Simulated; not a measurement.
**In$_{2}$Bi: strain energy, fitted**

In$_{2}$Bi, P6_3/mmc, a = 5.434 Å, c = 6.555 Å. The structure is a COD entry; whether it is the stable form wasn't checked. The program: PBEsol, PAW, 420 eV, Γ-centred 12×12×6 mesh on 6 atoms, Gaussian smearing 0.10 eV; no spin polarisation. Series: biaxial strain in the a-b plane, c and atoms relaxed; x is the strain in per cent. y is the free energy over the unstrained cell, V0 = 27.940 Å³/atom.

```tsv
x (%)	y (meV/atom)
-4.5	?
-3.0	15.83
-1.5	3.45
0.0	0.00
1.5	3.49
3.0	11.10
4.5	22.89
```

Task: Fit y = c2 x² + c3 x³ to the other rows, turn c2 into a modulus, and predict the missing energy.

Result: Least squares on the rows shown. y = 1.5039 x² − 0.083487 x³. In eV per unit strain² c2 is 15.04; M is the biaxial modulus (E = M V0 ε²): 15.04 × 160.2 / (27.940) = 86 GPa. At x = -4.5 the fit asked for gives 38.06 meV/atom. The run gave 37.18 meV/atom, so the fit is 0.88 meV/atom too high, 2.4 % of the span of the series, against an rms of 0.22 meV/atom on the fitted rows. The row lies outside the fitted range. With a term in x⁴ added, a fit to the same known rows predicts 38.41 meV/atom, further off still.

Spin–orbit coupling is left out, which can shift energies with elements as heavy as these.

Wall time of the runs with 6 atoms in the input, where recorded: PBEsol single point, 21 s on one thread of Intel Xeon Platinum 8488C (Sapphire Rapids); PBEsol cell relaxation (6 runs), 67 s to 2.4 min each on one thread of Arm Neoverse V2. Each time covers all that its run computed. The hosts were shared with other jobs. The program was a development build.
